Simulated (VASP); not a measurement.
Runs of VASP 6.6.1 on GeSe. It takes space group Pnma (No. 62, orthorhombic). Conventional cell: a = 10.790 Å, b = 3.820 Å, c = 4.380 Å, α = 90.00°, β = 90.00°, γ = 90.00°. Around Se (site symmetry m) lie 3 Ge at 2.54 to 2.58 Å. Ge (site symmetry m) is surrounded by 3 Se at 2.54 to 2.58 Å. 

```csv
task,potentials or basis,cell,cutoff (eV),smearing,gap on the mesh (eV),pressure (GPa),largest force (eV/Å)
band structure,"VASP PAW PBE potentials, release 64 (Se, Ge_d)",as given,520,fermi-dirac 0.05 eV,0.63,-,-
single point,"VASP PAW PBE potentials, release 64 (Se, Ge_d)",as given,520,gaussian 0.015 eV,0.63,3.3,(a)
relaxation of cell and atoms,"VASP PAW PBE potentials, release 64 (Se, Ge)",relaxed,580,fermi-dirac 0.05 eV,0.86,0.0,0.02
band structure,"VASP PAW PBE potentials, release 64 (Se, Ge)",as given,500,fermi-dirac 0.05 eV,0.63,-,-
```

Alike in all rows: level PBE; no spin polarisation; k mesh 3 × 7 × 6.

Estimate the missing entries.

(a) 0.26.

Caveats: an odd mesh through Γ misses points on the zone boundary, where band edges often lie (some runs).

A k mesh can miss the band edges, and the runs leave out spin-orbit coupling on Ge, Se.

The runs don't all hold the same shells in valence.

Wall-clock times with 8 atoms in the input: PBE single point, 2.7 min; PBE band structure (2 runs), 5.2 to 9.5 min each; PBE cell relaxation, 12 min. They ran on one MPI rank of Intel Xeon Platinum 8488C (Sapphire Rapids). Launch command: `mpirun -np 1 vasp_std > vasp.out`. The times give a sense of scale, and aren't a controlled comparison. The hosts were shared, so the times are rough.
